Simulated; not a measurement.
# Ti2CS: relaxing the atoms in a fixed cell

Wanted: the geometry at rest of Ti2CS (a database structure at a slightly changed volume), relaxing the atoms in a fixed cell, and its electronic structure there.

Method: DFT, PBE, no spin polarisation, plane waves, PAW.

## 1. The system as given

It takes space group P6_3/mmc (No. 194, hexagonal). Conventional cell: a = 3.248 Å, b = 3.248 Å, c = 11.332 Å, α = 90.00°, β = 90.00°, γ = 120.00°. Around Ti (site symmetry 3m) lie 3 C at 2.19 Å and 3 S at 2.54 Å. C (site symmetry -3m) is surrounded by 6 Ti at 2.19 Å. S (site symmetry -6m2) has 6 Ti at 2.54 Å as nearest neighbours.

Coordinates:

```xyz
8
Lattice="1.6240 2.8128 0.0000 -1.6240 2.8128 0.0000 0.0000 0.0000 11.3324" Properties=species:S:1:pos:R:3 pbc="T T T"
Ti    0.0000    1.8752    1.1219
Ti    0.0000    3.7504    6.7881
Ti    0.0000    1.8752    4.5443
Ti    0.0000    3.7504   10.2105
C     0.0000    0.0000    0.0000
C     0.0000    0.0000    5.6662
S     0.0000    3.7504    2.8331
S     0.0000    1.8752    8.4993
```

It starts from an earlier solution of the starting cell (checkpoint.read).

## 2. The walk to rest

input.yaml

```yaml
crystal:
  lattice:
    - [1.623976, 2.812808, 0.0]
    - [-1.623976, 2.812808, 0.0]
    - [0.0, 0.0, 11.332421]
  atoms:
    - { symbol: Ti, position: [0.33333, 0.33334, 0.099] }
    - { symbol: Ti, position: [0.66666, 0.66667, 0.599] }
    - { symbol: Ti, position: [0.33333, 0.33334, 0.401] }
    - { symbol: Ti, position: [0.66667, 0.66667, 0.901] }
    - { symbol: C, position: [0.0, 0.0, 0.0] }
    - { symbol: C, position: [0.0, 0.0, 0.5] }
    - { symbol: S, position: [0.66667, 0.66666, 0.25] }
    - { symbol: S, position: [0.33334, 0.33333, 0.75] }
  symmetry: { tolerance: 0.0003 }
kpoints:
  mp_grid: { grid: [11, 11, 3], shift: [0, 0, 0] }
magnetization:
  spin_polarized: false
scf:
  occupations: { method: fermi_dirac }
  lower_state_search: "off"
hamiltonian:
  pseudopotentials: { kind: paw }
  xc: pbe
basis:
  ecutwfc: 420
  fft_grid_basis: typed
relax:
  max_steps: 40
  f_tol: 0.03
output:
  forces: true
  stress: true
  eigenvalues: true
  bader: true
  populations: true
  elf: true
  write_potential: true
  volumetric_format: npy
  dos:
    e_range: [-12, 8]
    de: 0.05
    projected: { site_lists: { C: [C], S: [S], Ti: [Ti] } }
  write_density: true
checkpoint:
  read: saved_state
```

Command:

```
> dft run input.yaml --threads 2 --pin off --max-ram 2560MiB --backend cpu --events-out ev --progress --plain --runs-dir out
```

Output:

```text
Warning: the atoms were moved onto the symmetric positions of the space group found under crystal.symmetry.tolerance 3.0e-4 (fractional; no operation is sought that the atoms, as they stand in a round, miss by more than twice it, and no atom is moved by as much as it), and the run uses the moved positions. Before a round's move an operation carried an atom to 4.06e-5 Å from where it should land, the largest such distance. Atom 0 (counting from 0) moved farthest, by 1.88e-5 Å; the longest move in fractions of the cell, of whichever atom, is 0.02 of the tolerance, in 1 round. To run the atoms as typed, lower crystal.symmetry.tolerance until the operations that they miss are no longer found, or set crystal.symmetry.detect: false (a key that needs symmetry detection or time reversal refuses this as the deck is read). The positions used, in the order of the run's atom list: position: [0.3333333333333333, 0.3333333333333333, 0.099]; position: [0.6666666666666666, 0.6666666666666667, 0.599]; position: [0.3333333333333333, 0.3333333333333333, 0.401]; position: [0.6666666666666666, 0.6666666666666667, 0.901]; position: [0.0, 0.0, 0.0]; position: [0.0, 0.0, 0.5]; position: [0.6666666666666667, 0.6666666666666667, 0.25]; position: [0.33333333333333337, 0.33333333333333337, 0.75]; The lattice was moved too: crystal.lattice keeps the space group found at crystal.symmetry.tolerance 3.0e-4 only nearly: the operation that it misses by the most changes a squared length by the fraction 5.80e-7. The run uses the lattice that is a stretch of the typed one, with no rotation, onto the one that keeps every operation to a double's rounding (on a very oblique basis the stretch itself rounds by more); the deck's lattice vector that moved farthest moved by 5.44e-7 Å. To run the lattice as typed, set crystal.symmetry.tolerance under 5.80e-7, the least fraction by which an operation that the lattice misses changes a squared length (the same key also sets how far an atom may lie from its image, so lowering it can lose operations that the atoms keep only within it), or set crystal.symmetry.detect: false, as for the atoms. crystal.lattice made exact, in Å and degrees: [[1.6239757279893892, 2.812808471136277, 0.0], [-1.6239757279893892, 2.812808471136277, 0.0], [0.0, 0.0, 11.332421]]. Pasted over the deck's crystal.lattice, beside positions in fractional coordinates, it runs the same cell (given as lengths and angles, that cell in the form's own orientation, a rigid turn of the misfit's size from the one run here, for which a checkpoint.post_process_only pass over this run's state can be refused: where this run relaxes nothing, give such a pass this deck's own crystal.lattice, as typed; behind a relaxation, as crystal.lattice, the state's own cell, identity.cell in its checkpoint.json), and a matrix so pasted ends this notice, except on a very skew basis of the lattice, where the rounding of the pasted numbers themselves can read as a misfit: the cell is then moved again, and that move is told again. The lattice as run is in this notice's lattice.as_run_ang field (Run.prep()["deck_notices"] in Python, the deck_notice line of an events file, deck_notices of dft run --dry-run=json, or deck_notices in record.json in the deck's checkpoint.write directory).
Warning: output.stress: scf.convergence.dr2_threshold = 1e-7 eV (the SCF's general default) is looser than the 8e-10 eV advised for a printed stress (1e-10 eV for each atom of the cell: 8). What an SCF threshold leaves in a stress goes as its square root, and in the free energy as the threshold itself, and one threshold admits the most on a small cell: of the crystals measured, under no hybrid functional and no lock of the moments, on runs that ended without the residual-converged pass, on stresses that held no estimate of that error, the worst erred by over 100 MPa in a component at 1e-7 eV an atom and by under 5 at 1e-10. Every solve of this run answers to scf.convergence.dr2_threshold, and the tensor of one is reported: a single SCF on the reported geometry and on this run's grids (its basis.xc_grid and basis.ecutrho_ratio typed), with scf.convergence.dr2_threshold at 8e-10 eV or tighter, prints it and tightens no other solve. Else set scf.convergence.dr2_threshold to 8e-10 eV or tighter. The threshold is an SCF's pass mark: one that does not reach it within its budget of iterations ends unconverged, or closes short of it on a stop that the run arms, and scf.convergence.dr2_threshold's page says what that costs each kind of run
Warning: checkpoint.read: basis.xc_grid differs: saved 1, current 2 (points along each axis for each point of the dense box; where the key is left out runs that use forces, runs that use the stress, dielectric runs by a finite field, finite-displacement phonons, runs of phonons.displacement_patterns under a GGA or a meta-GGA, phonons by method: dfpt, dielectric runs by the response, runs on support functions, runs on PAW files under a meta-GGA or a hybrid on one, runs at kind: all_electron or under a hybrid on a GGA, runs under a text's formulas of a gradient, and runs on PAW files that evaluate rPW86 or Becke's exchange or LYP's correlation can take a finer level, which can go by the root key accuracy; a number is taken as typed: the saved number, typed, holds this deck to the state's level, where the deck is accepted there); the SCF iterates at this deck's level from the saved density; a trajectory continued from that state goes on on another energy surface; basis.xc_grid: 1, typed and accepted, keeps it on the saved one
Warning: RAYON_NUM_THREADS=2 ignored (pool sized by the plan → 2); use --threads N
Engine: dft, aarch64-unknown-linux-gnu
Pseudopotentials: kind: paw
Pseudopotential: Ti, paw, valence charge 12, recommended cutoff 420 eV (normal), Ti.paw
Pseudopotential: C, paw, valence charge 4, recommended cutoff 420 eV (normal), C.paw
Pseudopotential: S, paw, valence charge 6, recommended cutoff 420 eV (normal), S.paw
Functional definition: PBE
  parameter kappa = 0.804
  parameter beta = 0.06672455060314922
  exchange = pbe_x(kappa = kappa, mu = beta*pi^2/3)
  correlation = pbe_c(beta = beta)
Crystal: 8 atoms, lattice volume = 103.531 Å³
Basis set: ecut = 420 eV, 2077 PW (Γ), exchange–correlation on 48×48×160 points (8 copies of the dense FFT grid, shifted against one another)
Bands: 42, of which v1, the nominal top of the filled ones, is band 34 counted from 1 (33 counted from 0)
Symmetry: 24 space group operations
Space group: P63/mmc (ITA 194), of the structure as read, at distance tolerance 1.4e-3 Å
k-points: 32 of 363
Non-local potential: Ti, projectors of the file, l = 0: 3, l = 1: 2, l = 2: 3, l = 3: 1
Non-local potential: C, projectors of the file, l = 0: 2, l = 1: 2, l = 2: 1
Non-local potential: S, projectors of the file, l = 0: 2, l = 1: 2, l = 2: 2
PAW form: soft (Blöchl's): semilocal exchange-correlation on the pseudo side does not see the compensation charge
PAW one-centre angular grid: Ti, 590 points (default); XC on 64 Gauss nodes
PAW one-centre angular grid: C, 110 points (default); XC on 64 Gauss nodes
PAW one-centre angular grid: S, 110 points (default); XC on 64 Gauss nodes
Initial density: read from a saved state, or passed on in memory by an earlier SCF of this step, an earlier step, the calling program or the single point that the run made first
Initial wavefunctions: pseudopotential atomic-orbital guess
Functional: x = pbe(κ = 0.804, μ = 0.2195149727645171), c = pbe(β = 0.06672455060314922)
iter 1 solved again at ethr=7.13e-7 eV; its pass at ethr=3.10e-3 eV (dr2=4.85e-4 eV) is discarded
SCF iter   1: F=—  HF=-12314.829274 eV  |F-HF|=—  |Δ(HF+E_count)|=         —  Δρ=5.65e-4  dr2=6.34e-4  ethr=7.13e-7  ⟨swp⟩=2.8  Hψ=8033  notcnv=0
preconditioner: auto → Kerker (q_TF=auto, 2.544 Å⁻¹)  [metal: Δε(μ)=0.074 eV  Ē_g=6.907 eV  σ=0.100 eV  W_gap=0.18  n_scr=38 (ndim 8)  ℏωp=21.9 eV  f_vac=0.000  D(μ)=2.38/eV (n_scr^D=6)]
SCF iter   2: F=—  HF=-12314.829314 eV  |F-HF|=—  |Δ(HF+E_count)|=   4.00e-5  Δρ=2.83e-4  dr2=2.03e-4  ethr=7.13e-7  ⟨swp⟩=2.0  Hψ=1650  notcnv=0
SCF iter   3: F=—  HF=-12314.829318 eV  |F-HF|=—  |Δ(HF+E_count)|=   3.74e-6  Δρ=9.49e-5  dr2=3.62e-5  ethr=2.99e-7  ⟨swp⟩=2.1  Hψ=1652  notcnv=0
SCF iter   4: F=—  HF=-12314.829338 eV  |F-HF|=—  |Δ(HF+E_count)|=   1.96e-5  Δρ=3.58e-5  dr2=2.18e-6  ethr=5.32e-8  ⟨swp⟩=2.0  Hψ=1748  notcnv=0
SCF iter   5: F=—  HF=-12314.829338 eV  |F-HF|=—  |Δ(HF+E_count)|=   4.89e-8  Δρ=1.22e-5  dr2=1.87e-7  ethr=3.21e-9  ⟨swp⟩=2.0  Hψ=1852  notcnv=0
SCF iter   6: F=-12314.829338 eV  HF=-12314.829338 eV  |F-HF|=3.23e-9  |Δ(HF+E_count)|=   1.50e-8  Δρ=3.19e-6  dr2=1.36e-8  ethr=1.47e-10  ⟨swp⟩=8.6  Hψ=7949  notcnv=0
SCF 1 converged in 6 iterations: F = -12314.829338 eV  dr2 = 1.36e-8
relax step   1: F+E_penalty+E_count = -12314.82933752 eV  Δ(F+E_penalty+E_count) = +0.000e0 eV  max|allowed force component| = 1.407e-1 eV/Å  Δτ_max = 0.0000 Å  (6 SCF iters, accepted)
Initial density: handed on by an earlier stage of this run
Initial wavefunctions: those handed on with the density
iter 1 solved again at ethr=6.47e-6 eV; its pass at ethr=3.10e-3 eV (dr2=4.40e-3 eV) is discarded
SCF iter   1: F=—  HF=-12314.831840 eV  |F-HF|=—  |Δ(HF+E_count)|=         —  Δρ=1.25e-3  dr2=3.96e-3  ethr=6.47e-6  ⟨swp⟩=1.4  Hψ=3473  notcnv=0
preconditioner: auto → Kerker (q_TF=auto, 2.544 Å⁻¹)  [metal: Δε(μ)=0.092 eV  Ē_g=6.901 eV  σ=0.100 eV  W_gap=0.23  n_scr=38 (ndim 8)  ℏωp=21.9 eV  f_vac=0.000  D(μ)=2.41/eV (n_scr^D=6)]
```

(Part 1 of 2 ends here.)

Run time: the run behind this (8 atoms in its input) needed 76 s (wall time) on 2 threads of Arm Neoverse N1, with a peak memory of 0.46 GiB. The host was shared with other jobs. The program was a development build.
